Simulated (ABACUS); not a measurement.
# TaS2 (R3m) in ABACUS: a series of runs, part 2 of 2

ABACUS 3.10.1. Earlier steps stand in the parts before.

### Step 3. Equation of state, PBE, 19.54 Å³/atom (volume scaled by 0.96)

File INPUT:

```
INPUT_PARAMETERS
suffix              TaS2
calculation         scf
basis_type          lcao
pseudo_dir          ./
orbital_dir         ./
symmetry            1
dft_functional      pbe
ecutwfc             100
pseudo_rcut         10
nspin               1
nbands              17
ks_solver           genelpa
smearing_method     fd
smearing_sigma      0.00367493
scf_thr             1e-07
scf_nmax            100
mixing_type         broyden
mixing_beta         0.7
cal_force           1
cal_stress          1
out_mul             1
```

File STRU:

```
ATOMIC_SPECIES
Ta 180.9479 Ta.upf
S 32.0600 S.upf

NUMERICAL_ORBITAL
Ta_confined-atom_7au_2s1p1d.orb
S_confined-atom_7au_1s1p.orb

LATTICE_CONSTANT
1.8897261246

LATTICE_VECTORS
1.6462587237 0.9504679173 6.2428839959
-1.6462587237 0.9504679173 6.2428839959
0.0000000000 -1.9009358346 6.2428839959

ATOMIC_POSITIONS
Direct

Ta
0.0
1
0.1667489900 0.1667489900 0.1667489900 1 1 1

S
0.0
2
0.4184459300 0.4184459300 0.4184459300 1 1 1
0.5818050800 0.5818050800 0.5818050800 1 1 1
```

File KPT:

```
K_POINTS
0
Gamma
9 9 9 0 0 0
```

Potentials or basis: PseudoDojo NC SR 0.4.1 PBE standard, SZ LCAO (the cutoffs set its grid).

Launch:

```
> OMP_NUM_THREADS=1 mpirun -np 4 abacus > log
```

The run converged, but some of its settings lie outside the range that counts as converged, so its numbers aren't taken as properties of the crystal.

What came out:

```yaml
Free_energy: -2371.2785 eV
Pressure: 18.0 GPa
Largest_force: 2.537 eV/Å
Band_gap_on_the_k_mesh: none (metal or under the smearing width)
Mulliken_charges: Ta +0.47; S -0.24 e
```

Caveat: the atomic orbitals were generated for these runs and aren't a published set; Mulliken charges move with the basis; the basis of atomic orbitals isn't converged, which shifts pressures, moduli and gaps; forces of over 1 eV/Å show positions far from the minimum, so gaps and moduli don't describe the material at rest.

### Step 4. Equation of state, PBE, 19.94 Å³/atom (volume scaled by 0.98)

INPUT is that of step 3.

STRU, as its differences from that of step 3:

```diff
@@ -12,5 +12,5 @@
 LATTICE_VECTORS
-1.6462587237 0.9504679173 6.2428839959
--1.6462587237 0.9504679173 6.2428839959
-0.0000000000 -1.9009358346 6.2428839959
+1.6576125910 0.9570230756 6.2859397289
+-1.6576125910 0.9570230756 6.2859397289
+0.0000000000 -1.9140461512 6.2859397289
```

KPT is that of step 3.

Launch:

```
> OMP_NUM_THREADS=1 mpirun -np 4 abacus > log
```

These settings aren't checked as converged: the numbers below hold their error.

Results:

| Quantity | Value |
| --- | --- |
| Free energy | -2371.4014 eV |
| Pressure | 14.4 GPa |
| Largest force | 2.113 eV/Å |
| Band gap on the k mesh | none (metal or under the smearing width) |
| Mulliken charges | Ta +0.48; S -0.24 e |

Caveat: the atomic orbitals were generated for these runs and aren't a published set; Mulliken charges move with the basis; the basis of atomic orbitals isn't converged, which shifts pressures, moduli and gaps; forces of over 1 eV/Å show positions far from the minimum, so gaps and moduli don't describe the material at rest.

### Step 5. Equation of state, PBE, 20.35 Å³/atom

INPUT is that of step 4.

STRU, as its differences from that of step 4:

```diff
@@ -12,5 +12,5 @@
 LATTICE_VECTORS
-1.6576125910 0.9570230756 6.2859397289
--1.6576125910 0.9570230756 6.2859397289
-0.0000000000 -1.9140461512 6.2859397289
+1.6688130158 0.9634896439 6.3284135830
+-1.6688130158 0.9634896439 6.3284135830
+0.0000000000 -1.9269792878 6.3284135830
```

KPT is that of step 4.

Launch:

```
> OMP_NUM_THREADS=1 mpirun -np 4 abacus > log
```

The run converged, but some of its settings lie outside the range that counts as converged, so its numbers aren't taken as properties of the crystal.

What came out:

```yaml
Free_energy: -2371.4981 eV
Pressure: 11.1 GPa
Largest_force: 1.718 eV/Å
Band_gap_on_the_k_mesh: none (metal or under the smearing width)
Mulliken_charges: Ta +0.49; S -0.25 e
```

Caveat: the atomic orbitals were generated for these runs and aren't a published set; Mulliken charges move with the basis; the basis of atomic orbitals isn't converged, which shifts pressures, moduli and gaps; forces of over 1 eV/Å show positions far from the minimum, so gaps and moduli don't describe the material at rest.

### Step 6. Equation of state, PBE, 20.76 Å³/atom (volume scaled by 1.02)

INPUT is that of step 5.

STRU, as its differences from that of step 5:

```diff
@@ -12,5 +12,5 @@
 LATTICE_VECTORS
-1.6688130158 0.9634896439 6.3284135830
--1.6688130158 0.9634896439 6.3284135830
-0.0000000000 -1.9269792878 6.3284135830
+1.6798650797 0.9698705560 6.3703248281
+-1.6798650797 0.9698705560 6.3703248281
+0.0000000000 -1.9397411120 6.3703248281
```

KPT is that of step 5.

Potentials or basis: PseudoDojo NC SR 0.4.1 PBE standard, SZ LCAO (the cutoffs set its grid).

Launch:

```
> OMP_NUM_THREADS=1 mpirun -np 4 abacus > log
```

These settings aren't checked as converged: the numbers below hold their error.

Results:

- Free energy: -2371.5709 eV
- Pressure: 8.1 GPa
- Largest force: 1.350 eV/Å
- Band gap on the k mesh: none (metal or under the smearing width)
- Mulliken charges: Ta +0.50; S -0.25 e

Caveat: the atomic orbitals were generated for these runs and aren't a published set; Mulliken charges move with the basis; the basis of atomic orbitals isn't converged, which shifts pressures, moduli and gaps; forces of over 1 eV/Å show positions far from the minimum, so gaps and moduli don't describe the material at rest.

### Step 7. Equation of state, PBE, 21.16 Å³/atom (volume scaled by 1.04)

INPUT is that of step 6.

STRU, as its differences from that of step 6:

```diff
@@ -12,5 +12,5 @@
 LATTICE_VECTORS
-1.6798650797 0.9698705560 6.3703248281
--1.6798650797 0.9698705560 6.3703248281
-0.0000000000 -1.9397411120 6.3703248281
+1.6907736002 0.9761685932 6.4116917329
+-1.6907736002 0.9761685932 6.4116917329
+0.0000000000 -1.9523371864 6.4116917329
```

KPT is that of step 6.

Launch:

```
> OMP_NUM_THREADS=1 mpirun -np 4 abacus > log
```

These settings aren't checked as converged: the numbers below hold their error.

What came out:

```yaml
Free_energy: -2371.6220 eV
Pressure: 5.4 GPa
Largest_force: 1.007 eV/Å
Band_gap_on_the_k_mesh: none (metal or under the smearing width)
Mulliken_charges: Ta +0.51; S -0.26 e
```

Caveat: the atomic orbitals were generated for these runs and aren't a published set; Mulliken charges move with the basis; the basis of atomic orbitals isn't converged, which shifts pressures, moduli and gaps; forces of over 1 eV/Å show positions far from the minimum, so gaps and moduli don't describe the material at rest.

### Step 8. Equation of state, PBE, 21.57 Å³/atom (volume scaled by 1.06)

INPUT is that of step 7.

STRU, as its differences from that of step 7:

```diff
@@ -12,5 +12,5 @@
 LATTICE_VECTORS
-1.6907736002 0.9761685932 6.4116917329
--1.6907736002 0.9761685932 6.4116917329
-0.0000000000 -1.9523371864 6.4116917329
+1.7015431491 0.9823863952 6.4525316348
+-1.7015431491 0.9823863952 6.4525316348
+0.0000000000 -1.9647727904 6.4525316348
```

KPT is that of step 7.

Launch:

```
> OMP_NUM_THREADS=1 mpirun -np 4 abacus > log
```

These settings aren't checked as converged: the numbers below hold their error.

Results:

| Item | Value |
| --- | --- |
| Free energy | -2371.6536 eV |
| Pressure | 2.9 GPa |
| Largest force | 0.687 eV/Å |
| Band gap on the k mesh | none (metal or under the smearing width) |
| Mulliken charges | Ta +0.52; S -0.26 e |

Caveat: the atomic orbitals were generated for these runs and aren't a published set; Mulliken charges move with the basis; the basis of atomic orbitals isn't converged, which shifts pressures, moduli and gaps.

### Step 9. Equation of state, PBE

Potentials or basis: PseudoDojo NC SR 0.4.1 PBE standard, SZ LCAO (the cutoffs set its grid).

No new run: the results of the series are fitted here.

The run converged, but some of its settings lie outside the range that counts as converged, so its numbers aren't taken as properties of the crystal.

Results:

| Property | Result |
| --- | --- |
| Equilibrium volume | 22.12 Å³/atom (rough: see the caveat) |
| Bulk modulus at fixed shape and positions | 111 GPa (rough) |

Caveat: the atomic orbitals were generated for these runs and aren't a published set; the minimum lies near or beyond the end of the volumes run; the cell was scaled at fixed shape and fractional positions, which overstates the stiffness of a crystal with free parameters, most of all of layers and chains; the basis of atomic orbitals isn't converged, which shifts pressures, moduli and gaps.
